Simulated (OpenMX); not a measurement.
SnSeS:

```
Sn Se S
1.0
     3.76020    0.00000    0.00000
    -1.88010    3.25643    0.00000
     0.00000    0.00000    6.36403
Sn Se S
1 1 1
Direct
  0.32492 0.64884 0.00500
  0.00258 0.00641 0.75804
  0.65970 0.32784 0.23482
```

The cell comes from a database or a generator and needn't be the stable form of this composition.

The cell isn't the ideal one: atoms moved at random, drawn with an rms of 0.05 Å.

Base run:

```yaml
Program: OpenMX 3.8.5
Functional: PBE
Potentials_or_basis: OpenMX 2013 PBE set, Sn7.0-s3p2d2f1, Se7.0-s3p2d2f1, S7.0-s3p2d2f1, grid cutoff 500 Ry
k_mesh: 9 × 9 × 5
Occupations: fermi-dirac, width 0.05 eV
Spin: no spin polarisation
```

Its results: band gap on the k mesh 0.53 eV, indirect (least direct gap 1.24 eV); pressure 3.1 GPa; largest force 0.756 eV/Å.

Problem. The run is repeated on the same cell with these changes: potentials or basis from OpenMX 2013 PBE set, Sn7.0-s3p2d2f1, Se7.0-s3p2d2f1, S7.0-s3p2d2f1, grid cutoff 500 Ry to OpenMX 2013 PBE set, Sn7.0-s3p2d1, Se7.0-s3p2d1, S7.0-s2p2d1, grid cutoff 500 Ry. What comes out?

Solution. Band gap on the k mesh 1.02 eV, indirect (least direct gap 1.40 eV); pressure 4.0 GPa; largest force 0.947 eV/Å.

Caveats: spin-orbit coupling is left out, which moves the levels of the heavy elements; an odd mesh through Γ misses points on the zone boundary, where band edges often lie; the basis of atomic orbitals isn't converged, which shifts pressures, moduli and gaps.

Cost: of two timed runs behind this (PBE single point; inputs of 3 atoms), the shorter needed 73 s of wall time and the longer 3.3 min, on one thread of Arm Neoverse V2. Launch command: `openmx SnSeS.dat -nt 1 > SnSeS.std`. The hosts were shared with other jobs.
